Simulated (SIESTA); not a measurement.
Runs of SIESTA 5.4.2 on InP. Symmetry: P6_3mc, No. 186, hexagonal system. The conventional cell has a = 4.168 Å, b = 4.168 Å, c = 6.840 Å, α = 90.00°, β = 90.00°, γ = 120.00°. Around In (site symmetry 3m) lie 4 P at 2.55 to 2.56 Å. Around P (site symmetry 3m) lie 4 In at 2.55 to 2.56 Å. Measurements of this composition are mostly on another form, of space group No. 216.

```csv
task,level,potentials or basis,gap on the mesh (eV),pressure (GPa),V0 of scaled cells (Å³/atom),B0 (GPa)
equation of state,PBEsol,"PseudoDojo 0.4 standard (PBEsol files), DZP (energy shift 0.003 Ry; two zetas on semicore shells)",-,-,25.53,(b)
single point,PBE,"PseudoDojo 0.4 standard (PBE files), DZP (energy shift 0.003 Ry; two zetas on semicore shells)",0.74,(a),-,-
single point,PBEsol,"PseudoDojo 0.4 standard (PBEsol files), DZP (energy shift 0.003 Ry; two zetas on semicore shells)",0.65,-0.5,-,-
equation of state,LDA,"PseudoDojo 0.4 standard (LDA files), DZP (energy shift 0.003 Ry; two zetas on semicore shells)",-,-,24.80,72
```

Alike in all rows: no spin polarisation; cell as given; k mesh 7 × 7 × 4; smearing fermi-dirac 0.05 eV; grid cutoff 500 Ry; energy shift 0.003 Ry.

Estimate the missing entries.

(a) 2.0; (b) 67.

Caveats: the basis of atomic orbitals isn't converged, which shifts pressures, moduli and gaps; the cell was scaled at fixed shape and fractional positions, which overstates the stiffness of a crystal with free parameters, most of all of layers and chains (some runs); spin-orbit coupling is left out, which moves the levels of the heavy elements (some runs).

A k mesh can miss the band edges, and the runs leave out spin-orbit coupling on In.

Wall time of the runs with 4 atoms in the input: PBEsol single point, 55 s; PBE single point, 69 s; LDA equation of state, 4 min; PBEsol equation of state, 7.2 min. They ran on one thread of various AMD EPYC, Arm Neoverse and Intel Xeon processors. The times give a sense of scale, and aren't a controlled comparison. The hosts were shared with other jobs, which can slow a run.
